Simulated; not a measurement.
Runs of the program on TiSi. The structure is orthorhombic, space group Amm2 (No. 38). Conventional cell: a = 3.799 Å, b = 3.613 Å, c = 4.279 Å, α = 90.00°, β = 90.00°, γ = 90.00°. Around Ti (site symmetry mm2) lie 8 Si at 2.62 to 2.90 Å and 4 Ti at 2.80 Å. Si (site symmetry mm2) has 8 Ti at 2.62 to 2.90 Å and 4 Si at 2.80 Å as nearest neighbours. The cell comes from a database or a generator and needn't be the stable form of this composition.

| task | level | U | k mesh | cutoff (eV) | smearing | basis error allowed | mesh quality | gap on the mesh (eV) | pressure (GPa) | largest force (eV/Å) |
| --- | --- | --- | --- | --- | --- | --- | --- | --- | --- | --- |
| density of states | PBEsol+U | Ti d U = 2 eV | 7 × 10 × 10 | 237 | fermi-dirac 0.05 eV | 0.001 eV/atom | not flagged | none | -1.8 | 0.05 |
| single point | PBEsol | - | 4 × 6 × 6 | 237 | fermi-dirac 0.03 eV | 0.001 eV/atom | coarse | none | (b) | 0.04 |
| density of states | PBEsol+U | Ti d U = 8 eV | 7 × 10 × 10 | 237 | fermi-dirac 0.05 eV | 0.001 eV/atom | not flagged | none | (c) | 0.12 |
| phonons | PBEsol | - | 7 × 10 × 10 | 251 | fermi-dirac 0.05 eV | 0.001 eV/atom | not flagged | none | - | 0.04 |
| density of states | PBEsol+U | Ti d U = 6 eV | 7 × 10 × 10 | 237 | fermi-dirac 0.05 eV | 0.001 eV/atom | not flagged | none | 8.1 | 0.09 |
| density of states | PBEsol+U | Ti d U = 4 eV | 7 × 10 × 10 | 237 | fermi-dirac 0.05 eV | 0.001 eV/atom | not flagged | none | (d) | 0.06 |
| band structure | LDA | - | 7 × 10 × 10 | 237 | fermi-dirac 0.05 eV | 0.001 eV/atom | not flagged | - | -8.0 | (a) |

Alike in all rows: potentials or basis all-electron LAPW, scalar-relativistic; no spin polarisation; cell as given.

Q: Fill in the values left out.

A: (a) 0.03; (b) -4.6; (c) 18.0; (d) 2.3.

Caveats: some runs use coarse meshes; U is the effective U less J, on atomic orbitals that reach past the spheres (some runs); U without spin polarisation on a metal has little footing (some runs); the U is typed as a test and isn't derived for this compound (some runs); the k mesh is thin for a metal, which can move the energy by tens of meV per atom (some runs); a metal's response needs a denser mesh (some runs).

A k mesh can miss the band edges.

A gap of «none» marks a metal or a gap under the smearing width.

Not every run made on this cell is shown here.

Timing: 7 timed runs behind this took 4.2 s to 1.7 min of wall time each (median 62 s), on one thread of various Arm Neoverse and Intel Xeon processors. For example: PBEsol single point (2 atoms), 4.2 s; LDA band structure (2 atoms), 46 s; PBEsol phonon run, 1.7 min. Launch command: `dft run input.yaml --threads 1 --pin off --max-ram 3072MiB --backend cpu --events-out ev --progress --plain --runs-dir out`. This isn't a like-for-like benchmark. The hosts were shared with other jobs. The program was a development build.
